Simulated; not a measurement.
# LaBi (rocksalt): zero-pressure volume and bulk modulus with rPW86-PBE + rVV10

Aim: take the cell of LaBi (rocksalt) to zero pressure with rPW86-PBE + rVV10, then fit an equation of state.

Method: DFT rPW86-PBE + rVV10, scalar-relativistic, plane waves, PAW.

1 further run of the same task is left out (it didn't finish).

**Experimental background.**

“Asymmetric mass acquisition in LaBi - a new topological semimetal candidate”, 2016, arxiv:1604.08945 quotes, for a bulk crystal of LaBi: lattice constant a 6.5799 Å.

“Tuning the electronic and the crystalline structure of LaBi by pressure”, 2016, arxiv:1607.03560 reports, for a powder of LaBi: bulk modulus 52 ± 1 GPa.

The runs below are set against these values where they give the same quantity.

### Step 1. The system as given

Symmetry: Fm-3m, No. 225, cubic system. Conventional cell: a = 6.565 Å, b = 6.565 Å, c = 6.565 Å, α = 90.00°, β = 90.00°, γ = 90.00°. La (site symmetry m-3m) has 6 Bi at 3.28 Å as nearest neighbours. Around Bi (site symmetry m-3m) lie 6 La at 3.28 Å.

Coordinates:

```xyz
2
Lattice="0.0000 3.2825 3.2825 3.2825 0.0000 3.2825 3.2825 3.2825 0.0000" Properties=species:S:1:pos:R:3 pbc="T T T"
La    3.2825    3.2825    3.2825
Bi    0.0000    0.0000    0.0000
```

At PBE, an earlier run found 2.24 GPa for this cell of 35.368 Å³/atom (8×8×8 mesh), metallic.

### Step 2. At the given cell

input.yaml

```yaml
crystal:
  lattice:
    - [0.0, 3.2824999531, 3.2824999531]
    - [3.2824999531, 0.0, 3.2824999531]
    - [3.2824999531, 3.2824999531, 0.0]
  atoms:
    - { symbol: La, position: [0.5, 0.5, 0.5] }
    - { symbol: Bi, position: [0.0, 0.0, 0.0] }
basis:
  ecutwfc: 420
  ecutrho_ratio: 4
kpoints:
  mp_grid: { grid: [8, 8, 8] }
hamiltonian:
  xc: { exchange: rpw86, correlation: pbe }
  dispersion: rvv10
scf:
  occupations: { method: gaussian, width: 0.05 }
output:
  forces: true
  stress: true
  eigenvalues: true
```

The run is started by

```sh
dft run input.yaml --threads 4 --pin off --max-ram 6144MiB --backend cpu --events-out ev --progress --plain --runs-dir out
```

The program printed:

```text
Warning: RAYON_NUM_THREADS=4 ignored (pool sized by the plan → 4); use --threads N
Engine: dft, aarch64-unknown-linux-gnu
Pseudopotentials: kind: paw
Pseudopotential: La, paw, valence charge 11, recommended cutoff 420 eV (normal), La.paw
Pseudopotential: Bi, paw, valence charge 15, recommended cutoff 420 eV (normal), Bi.paw
Functional definition: unnamed
  exchange = rpw86_x
  correlation = pbe_c + rvv10(6.3, 0.0093)
Crystal: 2 atoms, lattice volume = 70.737 Å³
Basis set: ecut = 420 eV, 1411 PW (Γ), exchange–correlation on 64×64×64 points (8 copies of the dense FFT grid, shifted against one another)
Bands: 17, of which v1, the nominal top of the filled ones, is band 13 counted from 1 (12 counted from 0)
Symmetry: 48 space group operations
Space group: Fm-3m (ITA 225), of the structure as read, at distance tolerance 4.1e-5 Å
k-points: 29 of 512
Non-local potential: La, projectors of the file, l = 0: 3, l = 1: 2, l = 2: 2, l = 3: 3
Non-local potential: Bi, projectors of the file, l = 0: 2, l = 1: 2, l = 2: 2, l = 3: 2
PAW form: soft (Blöchl's): semilocal exchange-correlation on the pseudo side does not see the compensation charge
rVV10 density: all electrons in the spheres
PAW frozen core: La, regenerated for the run's functional, and the local potential with it (the file was generated under x = pbe(κ = 0.804, μ = 0.2195149727645171), c = pbe(β = 0.06672455060314922))
PAW frozen core: Bi, regenerated for the run's functional, and the local potential with it (the file was generated under x = pbe(κ = 0.804, μ = 0.2195149727645171), c = pbe(β = 0.06672455060314922))
PAW one-centre angular grid: La, 590 points (default); XC on 96 Gauss nodes
PAW one-centre angular grid: Bi, 590 points (default); XC on 96 Gauss nodes
Initial density: superposition of atomic densities (neutral atoms: chi_scale 0, normalization atom), corrected by the library's trained network
Initial wavefunctions: pseudopotential atomic-orbital guess
Functional: x = rpw86, c = pbe(β = 0.06672455060314922) + rvv10(b = 6.3, C = 0.0093)
SCF iter   1: F=—  HF=-18777.476127 eV  |F-HF|=—  |Δ(HF+E_count)|=         —  Δρ=4.79e-3  dr2=1.66e-2  ethr=1.77e-3  ⟨swp⟩=4.1  Hψ=2080  notcnv=0
preconditioner: auto → none  [insulator: Δε(μ)=0.329 eV  Ē_g=16.079 eV  σ=0.050 eV  W_gap=0.53  n_scr=14 (ndim 8)  ℏωp=21.6 eV  f_vac=0.000  D(μ)=0.61/eV (n_scr^D=0)  ε∞_Penn≈2.8]
SCF iter   2: F=—  HF=-18777.473865 eV  |F-HF|=—  |Δ(HF+E_count)|=   2.26e-3  Δρ=1.11e-3  dr2=1.26e-3  ethr=6.40e-5  ⟨swp⟩=3.0  Hψ=1307  notcnv=0  defer=1
SCF iter   3: F=—  HF=-18777.474284 eV  |F-HF|=—  |Δ(HF+E_count)|=   4.19e-4  Δρ=5.21e-4  dr2=1.25e-4  ethr=4.86e-6  ⟨swp⟩=2.0  Hψ=981  notcnv=0  defer=1
SCF iter   4: F=—  HF=-18777.474542 eV  |F-HF|=—  |Δ(HF+E_count)|=   2.59e-4  Δρ=2.63e-4  dr2=1.72e-5  ethr=4.82e-7  ⟨swp⟩=2.1  Hψ=868  notcnv=0  defer=1
SCF iter   5: F=—  HF=-18777.474652 eV  |F-HF|=—  |Δ(HF+E_count)|=   1.10e-4  Δρ=4.26e-5  dr2=6.00e-7  ethr=6.63e-8  ⟨swp⟩=2.0  Hψ=694  notcnv=0  defer=1
SCF iter   6: F=-18777.474655 eV  HF=-18777.474655 eV  |F-HF|=1.08e-8  |Δ(HF+E_count)|=   2.80e-6  Δρ=1.03e-5  dr2=4.62e-8  ethr=3.85e-10  ⟨swp⟩=7.4  Hψ=2828  notcnv=0
SCF 1 converged in 6 iterations: F = -18777.474655 eV  dr2 = 4.62e-8
SCF converged after 6 iterations
Free energy (F): -18777.474655 eV
Harris-Foulkes:  -18777.474655 eV  (|F-HF|=1.08e-8)
Internal energy: -18777.473851 eV  (E = F + TS)
E sigma→0 (E₀):  -18777.474253 eV
Entropy (-TS):   -0.000804 eV (-0.402 meV/atom)
Fermi energy:    10.347731 eV
--- Per-component energies (eV) ---
  E_band       = -137.492225
  E_kinetic    = 496.489544
  E_local      = -1925.882926  (includes V_loc(G=0)·N_el)
  E_nonlocal   = 642.408062
  E_hartree    = 642.221835
  E_xc         = -279.603746
  E_vxc        = -291.933662  (∫ρ·V_xc dr)
  E_paw        = -16219.057742  (= ΣΔE_a)
  E_vpaw       = -343.012607  (= ΣTr[D̂ρ^β])
  E_aug_tail   = -0.001075  (compensation charges beyond the density's cutoff)
  E_ewald      = -2134.146076
  E_core_change = 0.098274  (= ΣΔE_core)
  E_smearing   = -0.000804  (= −TS)
  E_closure    = -0.000000  (closes the sum)
  Σ components = -18777.474655   (vs F -18777.474655, Δ=0.00e0)
--- Forces (eV/Å), atoms counted from 1 ---
  atom   1  La     0.00000000     0.00000000    -0.00000000
  atom   2  Bi    -0.00000000     0.00000000     0.00000000
  max |Σ_I F_I| component: 9.07e-30 eV/Å
--- Stress (GPa, compression-positive) ---
        3.182304       0.000000      -0.000000
       -0.000000       3.182304       0.000000
        0.000000       0.000000       3.182304
  P = ⅓ Tr σ = 3.1823 GPa (31.823 kbar)
--- Band table (eV; the first three rows and the last of 29) ---
  k-point 0: bands = ["-22.2523", "-11.1861", "-11.1861", "-11.1325", "-11.1325", "-11.1325", "-5.9101", "-5.9101", "-5.9101", "-0.0375", "10.6545", "10.6545", "10.6545", "11.6120", "11.6120", "11.6120", "12.1785"]
  k-point 1: bands = ["-22.2498", "-11.1889", "-11.1889", "-11.1324", "-11.1316", "-11.1316", "-5.9651", "-5.9045", "-5.9045", "0.1069", "9.7493", "10.1642", "10.1642", "11.6403", "11.7743", "11.7743", "12.3184"]
  k-point 2: bands = ["-22.2439", "-11.1958", "-11.1958", "-11.1323", "-11.1293", "-11.1293", "-6.0912", "-5.8910", "-5.8910", "0.4671", "8.4422", "9.4332", "9.4332", "11.7127", "12.0748", "12.0748", "12.4539"]
  k-point 28: bands = ["-22.2324", "-11.1962", "-11.1748", "-11.1291", "-11.1291", "-11.1206", "-6.0632", "-6.0632", "-5.9990", "0.6309", "8.6248", "8.9783", "8.9783", "12.0091", "12.0091", "12.3858", "12.3858"]
```

Run time: 0.99 s. Hardware: 4 threads of Arm Neoverse V2, shared host; peak memory 0.41 GiB.

Result: volume 35.368 Å³/atom, pressure 3.18 GPa, a metal on this mesh.

### Step 3. Stepping to 36.119 Å³/atom

Changes to input.yaml since step 2:

```diff
@@ -2,5 +2,5 @@
   lattice:
-    - [0.0, 3.2824999531, 3.2824999531]
-    - [3.2824999531, 0.0, 3.2824999531]
-    - [3.2824999531, 3.2824999531, 0.0]
+    - [0.0, 3.3055508394, 3.3055508394]
+    - [3.3055508394, 0.0, 3.3055508394]
+    - [3.3055508394, 3.3055508394, 0.0]
   atoms:
```

The run is started by

```sh
dft run input.yaml --threads 4 --pin off --max-ram 6144MiB --backend cpu --events-out ev --progress --plain --runs-dir out
```

The program printed:

```text
Warning: RAYON_NUM_THREADS=4 ignored (pool sized by the plan → 4); use --threads N
[... 7 set-up lines as earlier in the session ...]
Crystal: 2 atoms, lattice volume = 72.237 Å³
Basis set: ecut = 420 eV, 1411 PW (Γ), exchange–correlation on 64×64×64 points (8 copies of the dense FFT grid, shifted against one another)
Bands: 17, of which v1, the nominal top of the filled ones, is band 13 counted from 1 (12 counted from 0)
[... 1 set-up line as earlier in the session ...]
Space group: Fm-3m (ITA 225), of the structure as read, at distance tolerance 4.2e-5 Å
k-points: 29 of 512
[... 3 set-up lines as earlier in the session ...]
rVV10 density: all electrons in the spheres
[... 7 set-up lines as earlier in the session ...]
SCF iter   1: F=—  HF=-18777.499471 eV  |F-HF|=—  |Δ(HF+E_count)|=         —  Δρ=4.68e-3  dr2=1.60e-2  ethr=1.77e-3  ⟨swp⟩=4.1  Hψ=2082  notcnv=0
preconditioner: auto → none  [insulator: Δε(μ)=0.319 eV  Ē_g=5.378 eV  σ=0.050 eV  W_gap=0.61  n_scr=14 (ndim 8)  ℏωp=12.4 eV  f_vac=0.000  D(μ)=0.70/eV (n_scr^D=0)  ε∞_Penn≈6.3]
SCF iter   2: F=—  HF=-18777.497755 eV  |F-HF|=—  |Δ(HF+E_count)|=   1.72e-3  Δρ=1.11e-3  dr2=1.30e-3  ethr=6.16e-5  ⟨swp⟩=3.0  Hψ=1303  notcnv=0  defer=1
SCF iter   3: F=—  HF=-18777.498206 eV  |F-HF|=—  |Δ(HF+E_count)|=   4.51e-4  Δρ=5.29e-4  dr2=1.42e-4  ethr=5.00e-6  ⟨swp⟩=2.0  Hψ=981  notcnv=0  defer=1
SCF iter   4: F=—  HF=-18777.498472 eV  |F-HF|=—  |Δ(HF+E_count)|=   2.65e-4  Δρ=2.69e-4  dr2=1.97e-5  ethr=5.45e-7  ⟨swp⟩=2.1  Hψ=859  notcnv=0  defer=1
SCF iter   5: F=—  HF=-18777.498585 eV  |F-HF|=—  |Δ(HF+E_count)|=   1.13e-4  Δρ=4.30e-5  dr2=6.36e-7  ethr=7.57e-8  ⟨swp⟩=2.0  Hψ=700  notcnv=0  defer=1
SCF iter   6: F=-18777.498588 eV  HF=-18777.498588 eV  |F-HF|=1.84e-8  |Δ(HF+E_count)|=   2.96e-6  Δρ=8.60e-6  dr2=3.24e-8  ethr=3.85e-10  ⟨swp⟩=7.4  Hψ=2833  notcnv=0
SCF 1 converged in 6 iterations: F = -18777.498588 eV  dr2 = 3.24e-8
SCF converged after 6 iterations
Free energy (F): -18777.498588 eV
Harris-Foulkes:  -18777.498588 eV  (|F-HF|=1.84e-8)
Internal energy: -18777.497686 eV  (E = F + TS)
E sigma→0 (E₀):  -18777.498137 eV
Entropy (-TS):   -0.000902 eV (-0.451 meV/atom)
Fermi energy:    10.077064 eV
--- Per-component energies (eV) ---
  E_band       = -144.683227
  E_kinetic    = 495.629793
  E_local      = -1947.973379  (includes V_loc(G=0)·N_el)
  E_nonlocal   = 642.476025
  E_hartree    = 649.883808
  E_xc         = -279.227189
  E_vxc        = -291.441147  (∫ρ·V_xc dr)
  E_paw        = -16219.120085  (= ΣΔE_a)
  E_vpaw       = -343.138226  (= ΣTr[D̂ρ^β])
  E_aug_tail   = -0.001085  (compensation charges beyond the density's cutoff)
  E_ewald      = -2119.263849
  E_core_change = 0.098274  (= ΣΔE_core)
  E_smearing   = -0.000902  (= −TS)
  E_closure    = 0.000000  (closes the sum)
  Σ components = -18777.498588   (vs F -18777.498588, Δ=0.00e0)
--- Forces (eV/Å), atoms counted from 1 ---
  atom   1  La     0.00000000    -0.00000000    -0.00000000
  atom   2  Bi    -0.00000000     0.00000000     0.00000000
  max |Σ_I F_I| component: 9.60e-30 eV/Å
--- Stress (GPa, compression-positive) ---
        1.953890      -0.000000       0.000000
        0.000000       1.953890      -0.000000
        0.000000      -0.000000       1.953890
  P = ⅓ Tr σ = 1.9539 GPa (19.539 kbar)
--- Band table (eV; the first three rows and the last of 29) ---
  k-point 0: bands = ["-22.5894", "-11.4382", "-11.4382", "-11.3874", "-11.3874", "-11.3874", "-6.2412", "-6.2412", "-6.2412", "-0.2573", "10.3651", "10.3651", "10.3651", "11.3316", "11.3316", "11.3316", "11.8524"]
  k-point 1: bands = ["-22.5872", "-11.4408", "-11.4408", "-11.3873", "-11.3866", "-11.3866", "-6.2909", "-6.2362", "-6.2362", "-0.1217", "9.4738", "9.8899", "9.8899", "11.3512", "11.4866", "11.4866", "11.9852"]
  k-point 2: bands = ["-22.5819", "-11.4470", "-11.4470", "-11.3872", "-11.3846", "-11.3846", "-6.4052", "-6.2243", "-6.2243", "0.2173", "8.1904", "9.1776", "9.1776", "11.4176", "11.7674", "11.7674", "12.1106"]
  k-point 28: bands = ["-22.5717", "-11.4475", "-11.4284", "-11.3843", "-11.3843", "-11.3766", "-6.3817", "-6.3817", "-6.3219", "0.3831", "8.3769", "8.7111", "8.7111", "11.6951", "11.6951", "12.0454", "12.0454"]
```

Wall time 1 s (4 threads of Arm Neoverse V2, shared host); peak memory 0.41 GiB.

Result: volume 36.119 Å³/atom, pressure 1.95 GPa, metallic.

### Step 4. Stepping to 37.522 Å³/atom

Changes to input.yaml since step 3:

```diff
@@ -2,5 +2,5 @@
   lattice:
-    - [0.0, 3.3055508394, 3.3055508394]
-    - [3.3055508394, 0.0, 3.3055508394]
-    - [3.3055508394, 3.3055508394, 0.0]
+    - [0.0, 3.3478084051, 3.3478084051]
+    - [3.3478084051, 0.0, 3.3478084051]
+    - [3.3478084051, 3.3478084051, 0.0]
   atoms:
```

The run is started by

```sh
dft run input.yaml --threads 4 --pin off --max-ram 6144MiB --backend cpu --events-out ev --progress --plain --runs-dir out
```

The program printed:

```text
Warning: RAYON_NUM_THREADS=4 ignored (pool sized by the plan → 4); use --threads N
[... 7 set-up lines as earlier in the session ...]
Crystal: 2 atoms, lattice volume = 75.043 Å³
Basis set: ecut = 420 eV, 1459 PW (Γ), exchange–correlation on 64×64×64 points (8 copies of the dense FFT grid, shifted against one another)
Bands: 17, of which v1, the nominal top of the filled ones, is band 13 counted from 1 (12 counted from 0)
[... 2 set-up lines as earlier in the session ...]
k-points: 29 of 512
[... 3 set-up lines as earlier in the session ...]
rVV10 density: all electrons in the spheres
[... 7 set-up lines as earlier in the session ...]
SCF iter   1: F=—  HF=-18777.515042 eV  |F-HF|=—  |Δ(HF+E_count)|=         —  Δρ=4.46e-3  dr2=1.48e-2  ethr=1.77e-3  ⟨swp⟩=4.1  Hψ=2076  notcnv=0
preconditioner: auto → Kerker (q_TF=auto, 2.286 Å⁻¹)  [metal: Δε(μ)=0.041 eV  Ē_g=5.249 eV  σ=0.050 eV  W_gap=0.43  n_scr=14 (ndim 8)  ℏωp=12.1 eV  f_vac=0.000  D(μ)=0.61/eV (n_scr^D=0)]
SCF iter   2: F=—  HF=-18777.514672 eV  |F-HF|=—  |Δ(HF+E_count)|=   3.70e-4  Δρ=1.87e-3  dr2=2.76e-3  ethr=5.68e-5  ⟨swp⟩=2.7  Hψ=1197  notcnv=0  defer=1
SCF iter   3: F=—  HF=-18777.514940 eV  |F-HF|=—  |Δ(HF+E_count)|=   2.67e-4  Δρ=2.95e-4  dr2=6.27e-5  ethr=1.06e-5  ⟨swp⟩=2.0  Hψ=960  notcnv=0  defer=1
SCF iter   4: F=—  HF=-18777.514993 eV  |F-HF|=—  |Δ(HF+E_count)|=   5.37e-5  Δρ=7.70e-5  dr2=7.80e-6  ethr=2.41e-7  ⟨swp⟩=2.0  Hψ=947  notcnv=0  defer=1
SCF iter   5: F=—  HF=-18777.514992 eV  |F-HF|=—  |Δ(HF+E_count)|=   1.11e-6  Δρ=2.91e-5  dr2=8.30e-7  ethr=3.00e-8  ⟨swp⟩=2.1  Hψ=702  notcnv=0  defer=1
SCF iter   6: F=-18777.514993 eV  HF=-18777.514993 eV  |F-HF|=3.24e-8  |Δ(HF+E_count)|=   3.75e-7  Δρ=7.77e-6  dr2=6.48e-8  ethr=3.85e-10  ⟨swp⟩=7.3  Hψ=2662  notcnv=0
SCF 1 converged in 6 iterations: F = -18777.514993 eV  dr2 = 6.48e-8
SCF converged after 6 iterations
Free energy (F): -18777.514993 eV
Harris-Foulkes:  -18777.514993 eV  (|F-HF|=3.24e-8)
Internal energy: -18777.514315 eV  (E = F + TS)
E sigma→0 (E₀):  -18777.514654 eV
Entropy (-TS):   -0.000677 eV (-0.339 meV/atom)
Fermi energy:    9.606560 eV
--- Per-component energies (eV) ---
  E_band       = -157.418920
  E_kinetic    = 494.137060
  E_local      = -1987.858189  (includes V_loc(G=0)·N_el)
  E_nonlocal   = 642.613581
  E_hartree    = 663.809316
  E_xc         = -278.565183
  E_vxc        = -290.575581  (∫ρ·V_xc dr)
  E_paw        = -16219.234539  (= ΣΔE_a)
  E_vpaw       = -343.362362  (= ΣTr[D̂ρ^β])
  E_aug_tail   = -0.001103  (compensation charges beyond the density's cutoff)
  E_ewald      = -2092.513533
  E_core_change = 0.098274  (= ΣΔE_core)
  E_smearing   = -0.000677  (= −TS)
  E_closure    = 0.000000  (closes the sum)
  Σ components = -18777.514993   (vs F -18777.514993, Δ=0.00e0)
--- Forces (eV/Å), atoms counted from 1 ---
  atom   1  La     0.00000000    -0.00000000     0.00000000
  atom   2  Bi    -0.00000000     0.00000000     0.00000000
  max |Σ_I F_I| component: 1.50e-29 eV/Å
--- Stress (GPa, compression-positive) ---
       -0.018692       0.000000       0.000000
       -0.000000      -0.018692      -0.000000
        0.000000      -0.000000      -0.018692
  P = ⅓ Tr σ = -0.0187 GPa (-0.187 kbar)
--- Band table (eV; the first three rows and the last of 29) ---
  k-point 0: bands = ["-23.1882", "-11.8854", "-11.8854", "-11.8392", "-11.8392", "-11.8392", "-6.8294", "-6.8294", "-6.8294", "-0.6447", "9.8548", "9.8548", "9.8548", "10.8346", "10.8346", "10.8346", "11.2726"]
  k-point 1: bands = ["-23.1864", "-11.8875", "-11.8875", "-11.8391", "-11.8385", "-11.8385", "-6.8706", "-6.8254", "-6.8254", "-0.5236", "8.9875", "9.4061", "9.4061", "10.8381", "10.9759", "10.9759", "11.3942"]
  k-point 2: bands = ["-23.1822", "-11.8928", "-11.8928", "-11.8390", "-11.8368", "-11.8368", "-6.9661", "-6.8159", "-6.8159", "-0.2201", "7.7468", "8.7265", "8.7265", "10.8930", "11.2192", "11.2192", "11.5029"]
  k-point 28: bands = ["-23.1738", "-11.8931", "-11.8776", "-11.8366", "-11.8366", "-11.8301", "-6.9492", "-6.9492", "-6.8971", "-0.0529", "7.9402", "8.2427", "8.2427", "11.1373", "11.1373", "11.4425", "11.4425"]
```

Wall time 1 s (4 threads of Arm Neoverse V2, shared host); peak memory 0.41 GiB.

In short: volume 37.522 Å³/atom, pressure -0.02 GPa, metallic.

### Step 5. Volume × 0.98 of the new zero

Changes to input.yaml since step 4:

```diff
@@ -2,5 +2,5 @@
   lattice:
-    - [0.0, 3.3478084051, 3.3478084051]
-    - [3.3478084051, 0.0, 3.3478084051]
-    - [3.3478084051, 3.3478084051, 0.0]
+    - [0.0, 3.3253392153, 3.3253392153]
+    - [3.3253392153, 0.0, 3.3253392153]
+    - [3.3253392153, 3.3253392153, 0.0]
   atoms:
```

The run is started by

```sh
dft run input.yaml --threads 4 --pin off --max-ram 6144MiB --backend cpu --events-out ev --progress --plain --runs-dir out
```

The program printed:

```text
Warning: RAYON_NUM_THREADS=4 ignored (pool sized by the plan → 4); use --threads N
[... 7 set-up lines as earlier in the session ...]
Crystal: 2 atoms, lattice volume = 73.542 Å³
Basis set: ecut = 420 eV, 1459 PW (Γ), exchange–correlation on 64×64×64 points (8 copies of the dense FFT grid, shifted against one another)
Bands: 17, of which v1, the nominal top of the filled ones, is band 13 counted from 1 (12 counted from 0)
[... 2 set-up lines as earlier in the session ...]
k-points: 29 of 512
[... 3 set-up lines as earlier in the session ...]
rVV10 density: all electrons in the spheres
[... 7 set-up lines as earlier in the session ...]
SCF iter   1: F=—  HF=-18777.511465 eV  |F-HF|=—  |Δ(HF+E_count)|=         —  Δρ=4.57e-3  dr2=1.54e-2  ethr=1.77e-3  ⟨swp⟩=4.1  Hψ=2089  notcnv=0
preconditioner: auto → none  [insulator: Δε(μ)=0.300 eV  Ē_g=5.315 eV  σ=0.050 eV  W_gap=0.59  n_scr=14 (ndim 8)  ℏωp=12.2 eV  f_vac=0.000  D(μ)=0.72/eV (n_scr^D=0)  ε∞_Penn≈6.3]
SCF iter   2: F=—  HF=-18777.509644 eV  |F-HF|=—  |Δ(HF+E_count)|=   1.82e-3  Δρ=1.13e-3  dr2=1.39e-3  ethr=5.93e-5  ⟨swp⟩=3.0  Hψ=1302  notcnv=0  defer=1
SCF iter   3: F=—  HF=-18777.510097 eV  |F-HF|=—  |Δ(HF+E_count)|=   4.53e-4  Δρ=5.37e-4  dr2=1.58e-4  ethr=5.33e-6  ⟨swp⟩=2.5  Hψ=1004  notcnv=0  defer=1
SCF iter   4: F=—  HF=-18777.510371 eV  |F-HF|=—  |Δ(HF+E_count)|=   2.74e-4  Δρ=2.74e-4  dr2=2.25e-5  ethr=6.06e-7  ⟨swp⟩=2.6  Hψ=740  notcnv=0  defer=1
SCF iter   5: F=—  HF=-18777.510516 eV  |F-HF|=—  |Δ(HF+E_count)|=   1.45e-4  Δρ=4.11e-5  dr2=5.50e-7  ethr=8.65e-8  ⟨swp⟩=2.0  Hψ=739  notcnv=0  defer=1
SCF iter   6: F=-18777.510519 eV  HF=-18777.510519 eV  |F-HF|=2.84e-8  |Δ(HF+E_count)|=   3.13e-6  Δρ=5.79e-6  dr2=1.41e-8  ethr=3.85e-10  ⟨swp⟩=7.6  Hψ=2834  notcnv=0
SCF 1 converged in 6 iterations: F = -18777.510519 eV  dr2 = 1.41e-8
SCF converged after 6 iterations
Free energy (F): -18777.510519 eV
Harris-Foulkes:  -18777.510519 eV  (|F-HF|=2.84e-8)
Internal energy: -18777.509661 eV  (E = F + TS)
E sigma→0 (E₀):  -18777.510090 eV
Entropy (-TS):   -0.000858 eV (-0.429 meV/atom)
Fermi energy:    9.853183 eV
--- Per-component energies (eV) ---
  E_band       = -150.715148
  E_kinetic    = 494.919643
  E_local      = -1966.754844  (includes V_loc(G=0)·N_el)
  E_nonlocal   = 642.538266
  E_hartree    = 656.430114
  E_xc         = -278.913173
  E_vxc        = -291.030519  (∫ρ·V_xc dr)
  E_paw        = -16219.174281  (= ΣΔE_a)
  E_vpaw       = -343.245053  (= ΣTr[D̂ρ^β])
  E_aug_tail   = -0.001094  (compensation charges beyond the density's cutoff)
  E_ewald      = -2106.652567
  E_core_change = 0.098274  (= ΣΔE_core)
  E_smearing   = -0.000858  (= −TS)
  E_closure    = -0.000000  (closes the sum)
  Σ components = -18777.510519   (vs F -18777.510519, Δ=0.00e0)
--- Forces (eV/Å), atoms counted from 1 ---
  atom   1  La     0.00000000    -0.00000000    -0.00000000
  atom   2  Bi    -0.00000000    -0.00000000    -0.00000000
  max |Σ_I F_I| component: 9.86e-30 eV/Å
--- Stress (GPa, compression-positive) ---
        0.989000       0.000000      -0.000000
       -0.000000       0.989000       0.000000
       -0.000000      -0.000000       0.989000
  P = ⅓ Tr σ = 0.9890 GPa (9.890 kbar)
--- Band table (eV; the first three rows and the last of 29) ---
  k-point 0: bands = ["-22.8729", "-11.6498", "-11.6498", "-11.6011", "-11.6011", "-11.6011", "-6.5197", "-6.5197", "-6.5197", "-0.4411", "10.1230", "10.1230", "10.1230", "11.0961", "11.0961", "11.0961", "11.5780"]
  k-point 1: bands = ["-22.8709", "-11.6521", "-11.6521", "-11.6011", "-11.6004", "-11.6004", "-6.5652", "-6.5152", "-6.5152", "-0.3125", "9.2432", "9.6604", "9.6604", "11.1083", "11.2448", "11.2448", "11.7053"]
  k-point 2: bands = ["-22.8662", "-11.6579", "-11.6579", "-11.6010", "-11.5985", "-11.5985", "-6.6703", "-6.5044", "-6.5044", "0.0094", "7.9799", "8.9636", "8.9636", "11.1693", "11.5083", "11.5083", "11.8226"]
  k-point 28: bands = ["-22.8568", "-11.6582", "-11.6409", "-11.5983", "-11.5983", "-11.5912", "-6.6501", "-6.6501", "-6.5940", "0.1762", "8.1696", "8.4884", "8.4884", "11.4311", "11.4311", "11.7597", "11.7597"]
```

Run time: 1 s. Hardware: 4 threads of Arm Neoverse V2, shared host; peak memory 0.41 GiB.

Read off: volume 36.771 Å³/atom, pressure 0.99 GPa, no gap.

[end of part 1 of 2]
